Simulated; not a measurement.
**SnAs: one crystal by all-electron and frozen-core methods**

Does the method matter for SnAs? The same cell, functional and mesh are run with LAPW, all electrons, frozen-core PAW and datasets made for this crystal.

The COD entry's cell or inner coordinates are ideal or old and differ from later refinements, so a difference from it is no clean test against experiment.

Program: an electronic-structure code. Level of theory: DFT PBE, scalar-relativistic. These are calculated values, not measurements.

## (1) The starting structure

It takes space group Fm-3m (No. 225, cubic). Conventional cell: a = 5.681 Å, b = 5.681 Å, c = 5.681 Å, α = 90.00°, β = 90.00°, γ = 90.00°. Sn (site symmetry m-3m) is surrounded by 6 As at 2.84 Å. Around As (site symmetry m-3m) lie 6 Sn at 2.84 Å.

As a file:

```cif
data_structure
_symmetry_space_group_name_H-M 'P 1'
_symmetry_Int_Tables_number 1
_cell_length_a 4.0171
_cell_length_b 4.0171
_cell_length_c 4.0171
_cell_angle_alpha 60.000
_cell_angle_beta 60.000
_cell_angle_gamma 60.000
_cell_volume 45.84
loop_
_atom_site_label
_atom_site_type_symbol
_atom_site_fract_x
_atom_site_fract_y
_atom_site_fract_z
_atom_site_occupancy
Sn1 Sn 0.00000 0.00000 0.00000 1
As1 As 0.50000 0.50000 0.50000 1
```

The structure is an experimental refinement, used without relaxation.

Atoms are numbered in the order of the input: Sn1, As2.

## (2) LAPW, all electrons

input.yaml

```yaml
crystal:
  lattice:
    - [0.0, 2.8405, 2.8405]
    - [2.8405, 0.0, 2.8405]
    - [2.8405, 2.8405, 0.0]
  atoms:
    - { symbol: Sn, position: [0.0, 0.0, 0.0] }
    - { symbol: As, position: [0.5, 0.5, 0.5] }
kpoints:
  mp_grid: { grid: [11, 11, 11] }
  band_path:
    path:
      - [0.0, 0.0, 0.0]
      - [0.5, 0.0, 0.5]
      - [0.625, 0.25, 0.625]
      - [0.375, 0.375, 0.75]
      - [0.0, 0.0, 0.0]
      - [0.5, 0.5, 0.5]
      - [0.5, 0.25, 0.75]
      - [0.5, 0.0, 0.5]
    npoints: 8
scf:
  occupations: { method: fermi_dirac, width: 0.05 }
hamiltonian:
  xc: pbe
  pseudopotentials: { kind: all_electron, lapw: { basis_error: 0.0005 } }
output:
  forces: true
  stress: true
  eigenvalues: true
  populations: true
  dos: { projected: true, de: 0.2, e_range: [-14, 8] }
```

The run is started by

```sh
$ dft run input.yaml --threads 1 --pin off --max-ram 2048MiB --backend cpu --events-out ev --progress --plain --runs-dir out
```

Output:

```text
Sn: projections on atomic orbitals take those of the free atom 1s2 2s2 2p6 3s2 3p6 3d10 4s2 4p6 4d10 5s2 5p2, of charge +0.00 (hamiltonian.pseudopotentials.projection_atoms)
As: projections on atomic orbitals take those of the free atom 1s2 2s2 2p6 3s2 3p6 3d10 4s2 4p3, of charge +0.00 (hamiltonian.pseudopotentials.projection_atoms)
LAPW: plane waves up to 8.046 Å⁻¹, error target 5.0e-4 eV per atom; small_component_spin mean_spin; As in spheres of 1.374 Å, 23 of its electrons in bands, Dirac shells []; Sn in spheres of 1.467 Å, 22 of its electrons in bands, Dirac shells []
Engine: dft
Pseudopotentials: kind: all_electron
Pseudopotential: Sn, LAPW, valence charge 22, Koelling and Harmon's equation, gaussian nucleus
Pseudopotential: As, LAPW, valence charge 23, Koelling and Harmon's equation, gaussian nucleus
Functional definition: PBE
  parameter kappa = 0.804
  parameter beta = 0.06672455060314922
  exchange = pbe_x(kappa = kappa, mu = beta*pi^2/3)
  correlation = pbe_c(beta = beta)
Crystal: 2 atoms, lattice volume = 45.837 Å³
Basis set: ecut = 246.63371842890035 eV, 411 PW (Γ), exchange–correlation at level 2
Bands: 27, of which v1, the nominal top of the filled ones, is band 23 counted from 1 (22 counted from 0)
Symmetry: 48 space group operations
Space group: Fm-3m (ITA 225), of the structure as read, at distance tolerance 3.6e-5 Å
k-points: 56 of 1331
Non-local potential: Sn, projectors of the file, none
Non-local potential: As, projectors of the file, none
Initial density: superposition of atomic densities (chi_scale 0.1, normalization cell, long waves kept (reshape's long-wave potential 0.00 eV rms))
Initial wavefunctions: plane waves of lowest kinetic energy (no species holds an atomic orbital)
Functional: x = pbe(κ = 0.804, μ = 0.2195149727645171), c = pbe(β = 0.06672455060314922)
iter 1 solved again at ethr=7.56e-4 eV; its pass at ethr=1.00e-1 eV (dr2=3.40e-1 eV) is discarded
SCF iter   1: F=—  HF=-229613.546157 eV  |F-HF|=—  |Δ(HF+E_count)|=         —  Δρ=2.04e-2  dr2=3.40e-1  ethr=7.56e-4  ⟨swp⟩=2.3  Hψ=9629  notcnv=0
preconditioner: auto → Kerker (q_TF=auto, 2.720 Å⁻¹)  [metal: Δε(μ)=0.059 eV  Ē_g=18.149 eV  σ=0.050 eV  W_gap=0.27  n_scr=14 (ndim 8)  ℏωp=23.9 eV  f_vac=0.000  D(μ)=0.56/eV (n_scr^D=0)]
SCF iter   2: F=—  HF=-229613.460812 eV  |F-HF|=—  |Δ(HF+E_count)|=   8.53e-2  Δρ=1.26e-2  dr2=1.30e-1  ethr=7.56e-4  ⟨swp⟩=2.0  Hψ=4649  notcnv=0
SCF iter   3: F=—  HF=-229613.444101 eV  |F-HF|=—  |Δ(HF+E_count)|=   1.67e-2  Δρ=6.24e-3  dr2=3.44e-2  ethr=2.89e-4  ⟨swp⟩=2.0  Hψ=4424  notcnv=0
iter 4 solved again at ethr=5.80e-6 eV; its pass at ethr=7.63e-5 eV (dr2=2.61e-3 eV) is discarded
SCF iter   4: F=—  HF=-229613.444400 eV  |F-HF|=—  |Δ(HF+E_count)|=   2.99e-4  Δρ=1.81e-3  dr2=2.61e-3  ethr=5.80e-6  ⟨swp⟩=2.0  Hψ=7698  notcnv=0
SCF iter   5: F=—  HF=-229613.443391 eV  |F-HF|=—  |Δ(HF+E_count)|=   1.01e-3  Δρ=6.02e-4  dr2=1.67e-4  ethr=5.80e-6  ⟨swp⟩=2.0  Hψ=4423  notcnv=0
SCF iter   6: F=—  HF=-229613.443487 eV  |F-HF|=—  |Δ(HF+E_count)|=   9.61e-5  Δρ=2.63e-4  dr2=2.91e-5  ethr=3.72e-7  ⟨swp⟩=2.8  Hψ=4487  notcnv=0
SCF iter   7: F=—  HF=-229613.443484 eV  |F-HF|=—  |Δ(HF+E_count)|=   3.62e-6  Δρ=1.11e-4  dr2=6.64e-6  ethr=6.46e-8  ⟨swp⟩=3.0  Hψ=4590  notcnv=0
SCF iter   8: F=—  HF=-229613.443491 eV  |F-HF|=—  |Δ(HF+E_count)|=   7.37e-6  Δρ=3.48e-5  dr2=9.82e-7  ethr=1.48e-8  ⟨swp⟩=3.0  Hψ=4666  notcnv=0
SCF iter   9: F=—  HF=-229613.443491 eV  |F-HF|=—  |Δ(HF+E_count)|=   2.38e-7  Δρ=1.22e-5  dr2=1.13e-7  ethr=2.18e-9  ⟨swp⟩=3.0  Hψ=4560  notcnv=0
SCF iter  10: F=-229613.443491 eV  HF=-229613.443491 eV  |F-HF|=1.51e-9  |Δ(HF+E_count)|=   5.33e-9  Δρ=2.07e-6  dr2=1.45e-9  ethr=2.52e-10  ⟨swp⟩=2.0  Hψ=4411  notcnv=0
SCF 1 converged in 10 iterations: F = -229613.443491 eV  dr2 = 1.45e-9
NSCF: frozen V_eff on 57 k-points
SCF converged after 10 iterations
Free energy (F): -229613.443491 eV
Harris-Foulkes:  -229613.443491 eV  (|F-HF|=1.51e-9)
Internal energy: -229613.439303 eV  (E = F + TS)
E sigma→0 (E₀):  -229613.441397 eV
Entropy (-TS):   -0.004188 eV (-2.094 meV/atom)
Fermi energy:    13.584473 eV
--- Per-component energies (eV) ---
  E_band       = -1925.143856
  E_kinetic    = 239683.547804
  E_xc         = -6780.784050
  E_electrostatic = -462516.203057  (all electrons and nuclei)
  E_smearing   = -0.004188  (= −TS)
  E_closure    = 0.000000  (closes the sum)
  E_atoms      = -229604.869259  (free atoms, spherical and without spin; not in F)
  Σ components = -229613.443491   (vs F -229613.443491, Δ=0.00e0)
  Basis errors (estimates in eV, not in F): energy 1.8e-4 per atom: plane waves 1.6e-4 (8.7e-5 summed), levels above the bands 2.7e-54, relativity 3.1e-8, radial functions 1.5e-5, core shells 1.0e-8; eigenvalues (radial functions only) 5.8e-7; not estimated: angular momenta, meshes, grids; target (lapw.basis_error) 5.0e-4; muffin-tin radii As 1.374 Å, Sn 1.467 Å
--- Forces (eV/Å), atoms counted from 1 ---
  atom   1  Sn     0.00000000    -0.00000000    -0.00000000
  atom   2  As    -0.00000000    -0.00000000    -0.00000000
  max |Σ_I F_I| component: 9.04e-31 eV/Å
--- Stress (GPa, compression-positive) ---
        4.751882      -0.000000       0.000000
       -0.000000       4.751882      -0.000000
        0.000000      -0.000000       4.751882
  P = ⅓ Tr σ = 4.7519 GPa (47.519 kbar)
--- Band table (eV; the first three rows and the last of 56) ---
  k-point 0: bands = ["-171.6115", "-116.0585", "-114.9839", "-114.9839", "-114.9839", "-71.8463", "-71.8463", "-71.8463", "-22.0269", "-22.0269", "-22.0203", "-22.0203", "-22.0203", "-8.0957", "-8.0957", "-8.0868", "-8.0868", "-8.0868", "0.1496", "11.0152", "12.3785", "12.3785", "12.3785", "19.1029", "19.1029", "19.1029", "19.5394"]
  k-point 1: bands = ["-171.6115", "-116.0585", "-114.9839", "-114.9839", "-114.9839", "-71.8463", "-71.8463", "-71.8463", "-22.0269", "-22.0269", "-22.0203", "-22.0203", "-22.0203", "-8.0968", "-8.0968", "-8.0865", "-8.0852", "-8.0852", "0.2510", "10.0999", "12.3890", "12.3890", "13.0947", "18.4433", "18.4464", "18.4464", "19.5924"]
  k-point 2: bands = ["-171.6115", "-116.0585", "-114.9839", "-114.9839", "-114.9839", "-71.8464", "-71.8463", "-71.8463", "-22.0267", "-22.0267", "-22.0202", "-22.0200", "-22.0200", "-8.1003", "-8.1003", "-8.0858", "-8.0803", "-8.0803", "0.5510", "8.6736", "12.4323", "12.4323", "13.8931", "17.3376", "17.3376", "17.5710", "19.6964"]
  k-point 55: bands = ["-171.6115", "-116.0585", "-114.9839", "-114.9839", "-114.9839", "-71.8464", "-71.8464", "-71.8464", "-22.0270", "-22.0261", "-22.0198", "-22.0195", "-22.0186", "-8.1337", "-8.0962", "-8.0799", "-8.0734", "-8.0524", "3.0546", "6.2853", "8.4246", "8.9948", "14.1308", "15.9993", "19.1975", "19.9971", "21.9327"]
--- Löwdin populations: 2 sites ---
  site symbol       q [e]
     0     Sn     49.7101
     1     As     33.2352
  spilling = 0.000659 (of n_electrons = 83.000000)
```

It took 21 s on 1 thread, shared host.

This run gives: pressure 4.75 GPa; no gap.

Levels at the path's labelled points, in eV from the Fermi level:

```
point  band 20  band 21  band 22  band 23  band 24  band 25  band 26
    Γ    -2.57    -1.21    -1.21    -1.21     5.52     5.52     5.52
    X    -6.05    -5.59    -3.47    -3.47     2.61     7.64     7.64
    U    -7.34    -5.51    -2.82    -1.89     4.48     5.07     6.22
    K    -7.34    -5.51    -2.82    -1.89     4.48     5.07     6.22
    Γ    -2.57    -1.21    -1.21    -1.21     5.52     5.52     5.52
    L    -8.68    -0.72    -0.72     0.84     1.29     1.29     2.44
    W    -7.20    -5.03    -5.03     0.87     2.16     5.94     5.94
    X    -6.05    -5.59    -3.47    -3.47     2.61     7.64     7.64
```

States per cell in windows of 1 eV (zero at the Fermi level; grid of 0.20 eV, so sharp peaks spill over the borders):

```csv
from,to,total,As 4p,Sn 5p,Sn 5s,As 4s
-10,-9,0.00,0.00,0.00,0.00,0.00
-9,-8,0.17,0.07,0.00,0.09,0.00
-8,-7,0.94,0.32,0.03,0.52,0.07
-7,-6,0.60,0.18,0.04,0.28,0.10
-6,-5,0.41,0.16,0.10,0.10,0.05
-5,-4,0.66,0.32,0.24,0.06,0.03
-4,-3,1.05,0.57,0.39,0.05,0.03
-3,-2,1.18,0.69,0.39,0.05,0.03
-2,-1,1.20,0.76,0.32,0.07,0.03
-1,0,0.76,0.41,0.20,0.11,0.03
0,1,0.94,0.38,0.30,0.18,0.05
1,2,0.38,0.07,0.24,0.02,0.04
2,3,1.13,0.21,0.71,0.04,0.10
3,4,1.28,0.28,0.49,0.06,0.06
4,5,1.23,0.32,0.45,0.06,0.03
```

## (3) Frozen-core PAW

input.yaml, as its differences from that of step 2:

```diff
@@ -25,3 +25,3 @@
   xc: pbe
-  pseudopotentials: { kind: all_electron, lapw: { basis_error: 0.0005 } }
+  pseudopotentials: { kind: paw }
 output:
@@ -30,3 +30,5 @@
   eigenvalues: true
+  efg: { contact_densities: true }
   populations: true
+  bader: true
   dos: { projected: true, de: 0.2, e_range: [-14, 8] }
```

The run is started by

```sh
$ dft run input.yaml --threads 1 --pin off --max-ram 2048MiB --backend cpu --events-out ev --progress --plain --runs-dir out
```

Output:

```text
Sn: output.efg is read without spin–orbit coupling, which moves field gradients at and beside such atoms by some per cent and up to a factor of two; PAW files take it under magnetization.noncollinear and magnetization.spin_orbit
[... 1 set-up line as earlier in the session ...]
Pseudopotentials: kind: paw
Pseudopotential: Sn, paw, valence charge 14, recommended cutoff 420 eV (normal)
Pseudopotential: As, paw, valence charge 15, recommended cutoff 420 eV (normal)
[... 5 set-up lines as earlier in the session ...]
Crystal: 2 atoms, lattice volume = 45.837 Å³
Basis set: ecut = 420 eV, 893 PW (Γ), exchange–correlation on 54×54×54 points (8 copies of the dense FFT grid, shifted against one another)
Bands: 19, of which v1, the nominal top of the filled ones, is band 15 counted from 1 (14 counted from 0)
[... 2 set-up lines as earlier in the session ...]
k-points: 56 of 1331
Non-local potential: Sn, projectors of the file, l = 0: 2, l = 1: 2, l = 2: 2, l = 3: 2
Non-local potential: As, projectors of the file, l = 0: 2, l = 1: 2, l = 2: 3, l = 3: 1
PAW form: soft (Blöchl's): semilocal exchange-correlation on the pseudo side does not see the compensation charge
PAW one-centre angular grid: Sn, 590 points (default); XC on 64 Gauss nodes
PAW one-centre angular grid: As, 590 points (default); XC on 64 Gauss nodes
Initial density: superposition of atomic densities (neutral atoms: chi_scale 0, normalization atom), corrected by the library's trained network
Initial wavefunctions: pseudopotential atomic-orbital guess
[... 1 set-up line as earlier in the session ...]
SCF iter   1: F=—  HF=-10880.431076 eV  |F-HF|=—  |Δ(HF+E_count)|=         —  Δρ=1.03e-3  dr2=4.47e-4  ethr=1.77e-3  ⟨swp⟩=6.0  Hψ=5208  notcnv=0
preconditioner: auto → Kerker (q_TF=auto, 2.528 Å⁻¹)  [metal: Δε(μ)=0.088 eV  Ē_g=18.519 eV  σ=0.050 eV  W_gap=0.41  n_scr=14 (ndim 8)  ℏωp=23.9 eV  f_vac=0.000  D(μ)=0.50/eV (n_scr^D=0)]
SCF iter   2: F=—  HF=-10880.430314 eV  |F-HF|=—  |Δ(HF+E_count)|=   7.62e-4  Δρ=5.40e-4  dr2=1.90e-4  ethr=1.54e-6  ⟨swp⟩=2.1  Hψ=2072  notcnv=0
SCF iter   3: F=—  HF=-10880.430328 eV  |F-HF|=—  |Δ(HF+E_count)|=   1.36e-5  Δρ=2.99e-4  dr2=5.95e-5  ethr=6.57e-7  ⟨swp⟩=2.8  Hψ=1648  notcnv=0
SCF iter   4: F=—  HF=-10880.430350 eV  |F-HF|=—  |Δ(HF+E_count)|=   2.20e-5  Δρ=1.24e-4  dr2=5.24e-6  ethr=2.05e-7  ⟨swp⟩=3.0  Hψ=1888  notcnv=0
SCF iter   5: F=—  HF=-10880.430350 eV  |F-HF|=—  |Δ(HF+E_count)|=   4.75e-8  Δρ=6.56e-5  dr2=1.45e-6  ethr=1.81e-8  ⟨swp⟩=2.0  Hψ=1878  notcnv=0
SCF iter   6: F=-10880.430350 eV  HF=-10880.430350 eV  |F-HF|=3.77e-8  |Δ(HF+E_count)|=   3.88e-7  Δρ=1.26e-5  dr2=9.71e-8  ethr=3.45e-10  ⟨swp⟩=3.1  Hψ=4266  notcnv=0
SCF 1 converged in 6 iterations: F = -10880.430350 eV  dr2 = 9.71e-8
NSCF: frozen V_eff on 57 k-points
SCF converged after 6 iterations
Free energy (F): -10880.430350 eV
Harris-Foulkes:  -10880.430350 eV  (|F-HF|=3.77e-8)
Internal energy: -10880.426162 eV  (E = F + TS)
E sigma→0 (E₀):  -10880.428256 eV
Entropy (-TS):   -0.004188 eV (-2.094 meV/atom)
Fermi energy:    11.535270 eV
--- Per-component energies (eV) ---
  E_band       = -288.091019
  E_kinetic    = 290.839903
  E_local      = -2439.452685  (includes V_loc(G=0)·N_el)
  E_nonlocal   = -702.827535
  E_hartree    = 1431.498786
  E_xc         = -462.516486
  E_vxc        = -176.330176  (∫ρ·V_xc dr)
  E_paw        = -5971.641294  (= ΣΔE_a)
  E_vpaw       = -123.321029  (= ΣTr[D̂ρ^β])
  E_aug_tail   = 0.000008  (compensation charges beyond the density's cutoff)
  E_ewald      = -3026.326858
  E_smearing   = -0.004188  (= −TS)
  E_closure    = 0.000000  (closes the sum)
  Σ components = -10880.430350   (vs F -10880.430350, Δ=0.00e0)
--- Forces (eV/Å), atoms counted from 1 ---
  atom   1  Sn     0.00000000     0.00000000     0.00000000
  atom   2  As     0.00000000    -0.00000000    -0.00000000
  max |Σ_I F_I| component: 3.39e-30 eV/Å
--- Stress (GPa, compression-positive) ---
        4.755818      -0.000000       0.000000
        0.000000       4.755818      -0.000000
       -0.000000      -0.000000       4.755818
  P = ⅓ Tr σ = 4.7558 GPa (47.558 kbar)
--- PAW observables at the nuclei: V_zz in 10²¹ V/m², potentials from the cell's mean, atoms counted from 1 ---
  atom   1  Sn V_zz =    +0.000000   η = 0.0000   by run symmetry: forbidden
            electrostatic potential = -8174.241899 V   contact ρ = 1236405.040217 e/Å³
  atom   2  As V_zz =    -0.000000   η = 0.0000   by run symmetry: forbidden
            electrostatic potential = -4518.291100 V   contact ρ = 235510.391945 e/Å³
--- Band table (eV; the first three rows and the last of 56) ---
  k-point 0: bands = ["-24.0666", "-24.0666", "-24.0598", "-24.0598", "-24.0598", "-10.1385", "-10.1385", "-10.1296", "-10.1296", "-10.1296", "-1.9007", "8.9649", "10.3293", "10.3293", "10.3293", "17.0534", "17.0534", "17.0534", "17.4910"]
  k-point 1: bands = ["-24.0666", "-24.0666", "-24.0597", "-24.0597", "-24.0597", "-10.1396", "-10.1396", "-10.1293", "-10.1280", "-10.1280", "-1.7993", "8.0499", "10.3397", "10.3397", "11.0450", "16.3943", "16.3971", "16.3971", "17.5436"]
  k-point 2: bands = ["-24.0665", "-24.0665", "-24.0596", "-24.0595", "-24.0595", "-10.1432", "-10.1432", "-10.1286", "-10.1231", "-10.1231", "-1.4992", "6.6239", "10.3830", "10.3830", "11.8433", "15.2885", "15.2885", "15.5220", "17.6475"]
  k-point 55: bands = ["-24.0668", "-24.0658", "-24.0593", "-24.0590", "-24.0580", "-10.1767", "-10.1391", "-10.1227", "-10.1162", "-10.0952", "1.0055", "4.2361", "6.3750", "6.9453", "12.0817", "13.9499", "17.1497", "17.9495", "19.8837"]
--- Löwdin populations: 2 sites ---
  site symbol       q [e]
     0     Sn     13.6507
     1     As     15.2845
  spilling = 0.002232 (of n_electrons = 29.000000)
--- Bader charges: 2 sites ---
  site symbol  charge [e]  shift [e]
     0     Sn      0.6890     0.0000
     1     As     -0.6890     0.0000
  estimated error of the sums over rays = 3.2e-4 e
```

It took 14 s on 1 thread, shared host.

In short: pressure 4.76 GPa; no gap.

```
atom  Bader charge (e)  basin volume (Å³)
 Sn1             +0.69              21.34
 As2             -0.69              24.50
```

## (4) Datasets made for this crystal

input.yaml, as its differences from that of step 3:

```diff
@@ -25,3 +25,3 @@
   xc: pbe
-  pseudopotentials: { kind: paw }
+  pseudopotentials: { kind: all_electron, datasets: crystal }
 output:
@@ -31,4 +31 @@
   efg: { contact_densities: true }
-  populations: true
-  bader: true
-  dos: { projected: true, de: 0.2, e_range: [-14, 8] }
```

The run is started by

```sh
$ dft run input.yaml --threads 1 --pin off --max-ram 2048MiB --backend cpu --events-out ev --progress --plain --runs-dir out
```

Output, shortened:

```text
[...]
Sn: output.efg is read without spin–orbit coupling, which moves field gradients at and beside such atoms by some per cent and up to a factor of two; PAW files take it under magnetization.noncollinear and magnetization.spin_orbit
[...]
[... 1 set-up line as earlier in the session ...]
Pseudopotential: Sn, paw, valence charge 14, recommended cutoff 260 eV (normal), Koelling and Harmon's equation, gaussian nucleus
Pseudopotential: As, paw, valence charge 15, recommended cutoff 260 eV (normal), Koelling and Harmon's equation, gaussian nucleus
[... 1 set-up line as earlier in the session ...]
[...]
Crystal: 2 atoms, lattice volume = 45.837 Å³
Basis set: ecut = 260 eV, 411 PW (Γ), exchange–correlation on 48×48×48 points (8 copies of the dense FFT grid, shifted against one another)
Bands: 14, of which v1, the nominal top of the filled ones, is band 10 counted from 1 (9 counted from 0)
[... 1 set-up line as earlier in the session ...]
[...]
  atom   1  Sn    -0.00000000     0.00000000     0.00000000
  atom   2  As     0.00000000    -0.00000000    -0.00000000
[...]
--- Stress (GPa, compression-positive) ---
        4.750963      -0.000000       0.000000
       -0.000000       4.750963       0.000000
       -0.000000      -0.000000       4.750963
  P = ⅓ Tr σ = 4.7510 GPa (47.510 kbar)
  It holds what live shells' own plane waves past their cutoff add
--- PAW observables at the nuclei: V_zz in 10²¹ V/m², potentials from the cell's mean, atoms counted from 1 ---
  atom   1  Sn V_zz =    -0.000000   η = 0.0000   by run symmetry: forbidden
            electrostatic potential = -8174.156326 V   contact ρ = 1236317.143086 e/Å³
  atom   2  As V_zz =    +0.000000   η = 0.0000   by run symmetry: forbidden
            electrostatic potential = -4518.231607 V   contact ρ = 235581.708287 e/Å³
--- Band table (eV; the first three rows and the last of 56) ---
  k-point 0: bands = ["-8.0959", "-8.0959", "-8.0869", "-8.0869", "-8.0869", "0.1496", "11.0152", "12.3785", "12.3785", "12.3785", "19.1029", "19.1029"]
[...]
```

It took 11 s on 1 thread, shared host.

Read from it: pressure 4.75 GPa; no gap.

```csv
atom,contact density (e/Å³)
Sn1,1236317
As2,235581.7
```

## (5) Side by side

| method | pressure (GPa) | SCF cycles, all passes |
| --- | --- | --- |
| LAPW | 4.75 | 10 |
| PAW | 4.76 | 6 |
| crystal datasets | 4.75 | 9 |

## (6) Summary of results

| quantity | value |
| --- | --- |
| pressure | LAPW 4.75, PAW 4.76, crystal datasets 4.75 GPa |
| gap (LAPW) | none |
| Bader charges (PAW) | Sn1 +0.69, As2 -0.69 e |

At this geometry the cell is under compression of 4.8 GPa, so it would expand if let go. With 45 electrons in the bands of a cell, and no spin, a band must be partly filled: it is a metal at this level. As 4p carries the largest share, 44 %, of the projected states within 0.3 eV of the Fermi level. The projection holds only the free atom's occupied shells (Sn 5s, Sn 5p, As 4s, As 4p in this range). PAW lies less than 0.01 GPa from LAPW in pressure. The price, with the outputs that each input asks for: 21 s for LAPW against 14 s for PAW, about 1.5 to one.
